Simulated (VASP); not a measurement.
Input of a VASP 6.6.1 run:

File INCAR:

```
PREC     = Accurate       # precision mode
ENCUT    = 520            # plane-wave cutoff, eV
EDIFF    = 1E-6           # SCF threshold, eV
ISMEAR   = 1              # smearing method
SIGMA    = 0.1            # smearing width, eV
LREAL    = F              # projectors in reciprocal space
LASPH    = T              # aspherical terms in the spheres
NELM     = 80             # most SCF steps
ALGO     = Normal         # electronic algorithm
ISIF     = 2              # what is computed and relaxed
LWAVE    = F              # write WAVECAR
LCHARG   = F              # write CHGCAR
METAGGA  = R2SCAN         # meta-GGA
LMIXTAU  = T            
NBANDS   = 48             # bands
KPAR     = 4
```

The input KPOINTS:

```
regular mesh
0
Gamma
  8 8 8
```

The input POSCAR:

```
RbBi2                                   
1.0
    0.0000000000      4.7575360877      4.7575360877
    4.7575360877     -0.0000000000      4.7575360877
    4.7575360877      4.7575360877     -0.0000000000
  Rb              Bi            
     2     4
Direct
     0.5000000000000000    0.5000000000000000    0.5000000000000000
     0.7500000000000000    0.7500000000000000    0.7500000000000000
     0.6250000000000000    0.1250000000000000    0.1250000000000000
     0.1250000000000000    0.1250000000000000    0.1250000000000000
     0.1250000000000000    0.1250000000000000    0.6250000000000000
     0.1250000000000000    0.6250000000000000    0.1250000000000000
```

The input KPOINTS_OPT:

```
explicit points
202
Reciprocal
 0.0000000000  0.0000000000  0.0000000000 1
 0.0555555556  0.0000000000  0.0555555556 1
 0.1111111111  0.0000000000  0.1111111111 1
 0.1666666667  0.0000000000  0.1666666667 1
 0.2222222222  0.0000000000  0.2222222222 1
 0.2777777778  0.0000000000  0.2777777778 1
[... 194 lines left out ...]
 0.4810878700  0.0189121300  0.5000000000 1
 0.5189121300 -0.0189121300  0.5000000000 1
```

Potentials or basis: VASP PAW PBE potentials, release 64 (Rb_sv, Bi_d).

The run is started by

```bash
$ cat potpaw_PBE.64/Rb_sv/POTCAR potpaw_PBE.64/Bi_d/POTCAR > POTCAR
$ mpirun -np 4 vasp_std > vasp.out
```

**Question.** What does it give for the band gap along the path?

**Answer.** None (metal or under the smearing width).

**Question.** Estimate the pressure.

**Answer.** 1.2 GPa.

Levels at the corners of the path, in eV from the Fermi level:
| point | band 37 | band 38 | band 39 | band 40 | band 41 | band 42 | band 43 | band 44 |
| --- | --- | --- | --- | --- | --- | --- | --- | --- |
| Γ | -2.67 | -2.67 | 1.37 | 2.79 | 2.79 | 2.79 | 3.69 | 3.69 |
| X | -1.11 | -1.11 | -0.80 | -0.80 | -0.74 | -0.74 | 3.75 | 3.75 |
| X | -1.11 | -1.11 | -0.80 | -0.80 | -0.74 | -0.74 | 3.75 | 3.75 |
| W | -1.19 | -1.19 | -0.81 | -0.81 | 1.16 | 1.16 | 2.30 | 2.30 |
| W | -1.19 | -1.19 | -0.81 | -0.81 | 1.16 | 1.16 | 2.30 | 2.30 |
| K | -1.96 | -1.70 | -0.19 | 0.04 | 0.31 | 0.57 | 2.09 | 3.49 |
| K | -1.96 | -1.70 | -0.19 | 0.04 | 0.31 | 0.57 | 2.09 | 3.49 |
| Γ | -2.67 | -2.67 | 1.37 | 2.79 | 2.79 | 2.79 | 3.69 | 3.69 |
| Γ | -2.67 | -2.67 | 1.37 | 2.79 | 2.79 | 2.79 | 3.69 | 3.69 |
| L | -1.15 | -1.15 | -0.76 | -0.76 | -0.58 | 2.20 | 2.93 | 3.72 |
| L | -1.15 | -1.15 | -0.76 | -0.76 | -0.58 | 2.20 | 2.93 | 3.72 |
| U | -1.96 | -1.70 | -0.19 | 0.04 | 0.31 | 0.57 | 2.09 | 3.49 |
| U | -1.96 | -1.70 | -0.19 | 0.04 | 0.31 | 0.57 | 2.09 | 3.49 |
| W | -1.19 | -1.19 | -0.81 | -0.81 | 1.16 | 1.16 | 2.30 | 2.30 |
| W | -1.19 | -1.19 | -0.81 | -0.81 | 1.16 | 1.16 | 2.30 | 2.30 |
| L | -1.15 | -1.15 | -0.76 | -0.76 | -0.58 | 2.20 | 2.93 | 3.72 |
| L | -1.15 | -1.15 | -0.76 | -0.76 | -0.58 | 2.20 | 2.93 | 3.72 |
| K | -1.96 | -1.70 | -0.19 | 0.04 | 0.31 | 0.57 | 2.09 | 3.49 |
| U | -1.96 | -1.70 | -0.19 | 0.04 | 0.31 | 0.57 | 2.09 | 3.49 |
| X | -1.11 | -1.11 | -0.80 | -0.80 | -0.74 | -0.74 | 3.75 | 3.75 |

Caveat: the PAW data sets were made with another functional, which shifts forces and pressure a little; spin-orbit coupling is left out, which moves the levels of the heavy elements.

Run time: the r2SCAN band structure behind this (6 atoms in its input) needed 31 min on 4 MPI ranks of Intel Xeon Platinum 8259CL (Skylake/Cascade Lake). The host was shared with other jobs.
